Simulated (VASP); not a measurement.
Write the native input for VASP 6.6.1 that does the following.

| Property | Result |
| --- | --- |
| Task | single point |
| Functional | PBE |
| Potentials or basis | VASP PAW PBE potentials, release 64 (Se, Ti_sv) |
| Cutoff | 520 eV |
| k mesh | 9 × 9 × 5 |
| Occupations | gaussian, width 0.03 eV |
| Spin | no spin polarisation |
| Further INCAR settings | ALGO = Normal; EDIFF = 1e-06 |

The structure of TiSe2 lies in POSCAR:

```
TiSe2
1.0
    3.5360000000      0.0000000000      0.0000000000
   -1.7680000000      3.0622658278      0.0000000000
    0.0000000000      0.0000000000      6.0040000000
Se Ti
2 1
Direct
    0.6666666667      0.3333333333      0.7448000000
    0.3333333333      0.6666666667      0.2552000000
    0.0000000000      0.0000000000      0.0000000000
```

These files were run (other wordings do the same):

INCAR

```
  ALGO = Normal
  EDIFF = 1E-6
  ENCUT = 520
  GGA = PE
  ISIF = 2
  ISMEAR = 0
  LASPH = True
  LCHARG = False
  LREAL = False
  LWAVE = False
  NELM = 80
  PREC = Accurate
  SIGMA = 0.03
```

KPOINTS

```
k-points
0
Gamma
  9 9 5
```

Potentials or basis: VASP PAW PBE potentials, release 64 (Se, Ti_sv).

Command:

```sh
$ cat potpaw_PBE.64/Se/POTCAR potpaw_PBE.64/Ti_sv/POTCAR > POTCAR
$ mpirun -np 1 vasp_std > vasp.out
```

It gave:

The pressure is 1.5 GPa and the largest force is 0.090 eV/Å. The band gap on the k mesh is none (metal or under the smearing width).

Caveat: this functional lacks dispersion, which binds the layers, so the pressure and a relaxed spacing across them are unreliable.

Wall time 25 s on 1 thread of Intel(R) Xeon(R) 6975P-C (Granite Rapids) (shared host), peak memory 0.21 GiB.
